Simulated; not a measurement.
# Relaxing Cs2PdI2Br4

Level of theory: DFT PBE, scalar-relativistic, plane waves, PAW.

The start is a database structure of Cs2PdI2Br4, space group I4/mmm (No. 139).

Input of the last, converged step (default PAW datasets):

```yaml
crystal:
  lattice:
    - [-4.3030561226, 4.3030561226, 4.5905104679]
    - [4.3030561226, -4.3030561226, 4.5905104679]
    - [4.3030561226, 4.3030561226, -4.5905104679]
  atoms:
    - { symbol: Cs, position: [0.75, 0.25, 0.5] }
    - { symbol: Cs, position: [0.25, 0.75, 0.5] }
    - { symbol: Pd, position: [0.0, 0.0, 0.0] }
    - { symbol: I, position: [0.3431574282, 0.3431574282, 0.0] }
    - { symbol: I, position: [0.6568425718, 0.6568425718, 0.0] }
    - { symbol: Br, position: [0.2033381151, 0.2033381151, 0.4066762303] }
    - { symbol: Br, position: [0.2033381151, 0.7966618849, 0.0] }
    - { symbol: Br, position: [0.7966618849, 0.7966618849, 0.5933237697] }
    - { symbol: Br, position: [0.7966618849, 0.2033381151, 0.0] }
basis:
  ecutwfc: 420
kpoints:
  mp_grid: { grid: [6, 6, 6] }
hamiltonian:
  xc: pbe
scf:
  occupations: { method: gaussian, width: 0.02 }
output:
  forces: true
  stress: true
  eigenvalues: true
relax:
  adjacent_minimum: "off"
  f_tol: 0.01
  max_steps: 80
  cell: { stress_tol: 0.05 }
```

Launched as:

```bash
dft run input.yaml --threads 1 --pin off --max-ram 2560MiB --backend cpu --events-out ev --progress --plain --runs-dir out
```

It took 3.8 min on 1 thread of Arm Neoverse V1, on a shared host, peak memory 0.84 GiB.

End of the output:

```
SCF converged after 7 iterations
Free energy (F): -44481.605920 eV
Harris-Foulkes:  -44481.605920 eV  (|F-HF|=4.37e-11)
Internal energy: -44481.605920 eV  (E = F + TS)
E sigma→0 (E₀):  -44481.605920 eV
Fermi energy:    4.103549 eV
--- Per-component energies (eV) ---
  E_band       = -1383.683478
  E_kinetic    = 1705.296355
  E_local      = -10523.667588  (includes V_loc(G=0)·N_el)
  E_nonlocal   = 375.034025
  E_hartree    = 4719.458568
  E_xc         = -1829.414596
  E_vxc        = -1133.193929  (∫ρ·V_xc dr)
  E_paw        = -32500.445694  (= ΣΔE_a)
  E_vpaw       = -1246.069627  (= ΣTr[D̂ρ^β])
  E_aug_tail   = 0.000193  (compensation charges beyond the density's cutoff)
  E_ewald      = -6427.867184
  E_smearing   =  0.000000  (= −TS)
  E_closure    =  0.000000  (closes the sum)
  Σ components = -44481.605920   (vs F -44481.605920, Δ=0.00e0)
--- Forces (eV/Å), atoms counted from 1 ---
  atom   1  Cs     0.00000000     0.00000000     0.00000000
  atom   2  Cs     0.00000000     0.00000000     0.00000000
  atom   3  Pd     0.00000000     0.00000000     0.00000000
  atom   4  I      0.00000000     0.00000000    -0.00141130
  atom   5  I      0.00000000     0.00000000     0.00141130
  atom   6  Br     0.00185417     0.00185417     0.00000000
  atom   7  Br    -0.00185417     0.00185417     0.00000000
  atom   8  Br    -0.00185417    -0.00185417     0.00000000
  atom   9  Br     0.00185417    -0.00185417     0.00000000
  max |Σ_I F_I| component: 1.08e-17 eV/Å
--- Stress (GPa, compression-positive) ---
        0.015302       0.000000       0.000000
        0.000000       0.015302       0.000000
        0.000000       0.000000       0.005904
  P = ⅓ Tr σ = 0.0122 GPa (0.122 kbar)
--- Relaxed structure (3 steps of the walk, 3 accepted, 1 SCFs on fresh bases) ---
  F+E_penalty+E_count = -44481.60592025 eV   max|allowed force component| = 1.854e-3 eV/Å   (the final SCF, on the basis selected at the relaxed cell)
  cell:  # Å, volume = 345.9654 Å³
    - [-4.347945, 4.347945, 4.575141]
    - [4.347945, -4.347945, 4.575141]
    - [4.347945, 4.347945, -4.575141]
  atoms:
    - { symbol: Cs, position: [0.750000, 0.25, 0.500000] }
    - { symbol: Cs, position: [0.25, 0.750000, 0.500000] }
    - { symbol: Pd, position: [0.000000, 0.000000, 0.000000] }
    - { symbol: I, position: [0.342972, 0.342972, 0.000000] }
    - { symbol: I, position: [0.657028, 0.657028, 0.000000] }
    - { symbol: Br, position: [0.201266, 0.201266, 0.402531] }
    - { symbol: Br, position: [0.201266, 0.798734, 0.0] }
    - { symbol: Br, position: [0.798734, 0.798734, 0.597469] }
    - { symbol: Br, position: [0.798734, 0.201266, 0.0] }
```

Total energies depend on the potentials used, so only differences within one code and one set of settings carry meaning.

The result has space group I4/mmm (No. 139). Cs is coordinated by 8 Br at 3.88 Å and 4 I at 4.43 Å (next Cs at 4.58 Å); Pd is coordinated by 4 Br at 2.48 Å and 2 I at 3.14 Å; around I lie 1 I at 2.87 Å and 1 Pd at 3.14 Å; Br is coordinated by 1 Pd at 2.48 Å.

Against the elements it lies at -0.965 eV/atom. The zero of energy is the elements' standard structures at the same level; no fitted shifts are applied.

Spin–orbit coupling is left out.

Symmetry constrained the relaxation, so the result can be a saddle point.